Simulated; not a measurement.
GaAs, 2 atoms in the cell. It takes space group Imm2 (No. 44, orthorhombic). The conventional cell has a = 4.956 Å, b = 5.263 Å, c = 2.970 Å, α = 90.00°, β = 90.00°, γ = 90.00°. As (site symmetry mm2) has 4 Ga at 2.67 to 2.69 Å and 2 As at 2.97 Å as nearest neighbours. Ga (site symmetry mm2) has 4 As at 2.67 to 2.69 Å and 2 Ga at 2.97 Å as nearest neighbours. Measurements of this composition are mostly on another form, of space group No. 216.

| Quantity | Value |
| --- | --- |
| Program | unnamed code |
| Task | relaxation of cell and atoms |
| Functional | BLYP |
| Dispersion | D4 |
| Potentials or basis | built-in PAW |
| Cutoff | 420 eV (not typed: the program's choice for these potentials) |
| k mesh | 10 × 10 × 10 |
| Occupations | fermi-dirac, width 0.05 eV |
| Spin | no spin polarisation |

Potentials or basis: built-in PAW.

Run with:

```bash
$ dft run input.yaml --threads 2 --pin off --max-ram 5632MiB --backend cpu --events-out ev --progress --plain --runs-dir out
```

Hardware: 2 threads of Arm Neoverse V1, with other jobs on the host.

**Question.** Estimate the wall time of this run.

**Answer.** It took 80 s on 2 threads of Arm Neoverse V1, on a shared host, peak memory 0.46 GiB. Counts: scf iterations 54, plane waves 741, k points 171, bands 18, ion steps 8.
